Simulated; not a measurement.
BN: the effect of functional

Crystal: BN.

```
N B
1.0
     2.49824    0.00000    0.00000
    -1.24912    2.16354    0.00000
     0.00000    0.00000    6.63570
N B
2 2
Direct
  0.66667 0.33333 0.25000
  0.33333 0.66667 0.75000
  0.66667 0.33333 0.75000
  0.33333 0.66667 0.25000
```

Alike in all runs:

- Program: an electronic-structure code
- Task: band structure
- Potentials or basis: all-electron LAPW, scalar-relativistic
- Basis error allowed: 0.002 eV/atom
- k mesh: 12 × 12 × 4
- Occupations: fermi-dirac, width 0.05 eV
- Spin: no spin polarisation

| functional | cutoff | gap on the mesh (eV) | pressure (GPa) |
| --- | --- | --- | --- |
| LDA | 483 eV (chosen from the basis error) | 4.09 | -2.8 |
| PBEsol | 480 eV (chosen from the basis error) | ? | ? |
| r2SCAN | 480 eV (chosen from the basis error) | 4.84 | 1.1 |

Question: What does the run with functional PBEsol give?

Answer: gap on the mesh 4.18 eV; pressure 2.1 GPa.

Caveats: this functional lacks dispersion, which binds the layers, so the pressure and a relaxed spacing across them are unreliable (some runs).

Runs at the PBE level aren't shown here.

Wall-clock times with 4 atoms in the input: PBEsol band structure, 13 s; LDA band structure, 13 s; r2SCAN band structure, 14 s. They ran on 2 threads of Arm Neoverse V1. This isn't a like-for-like benchmark. The hosts were shared with other jobs. The program was a development build.
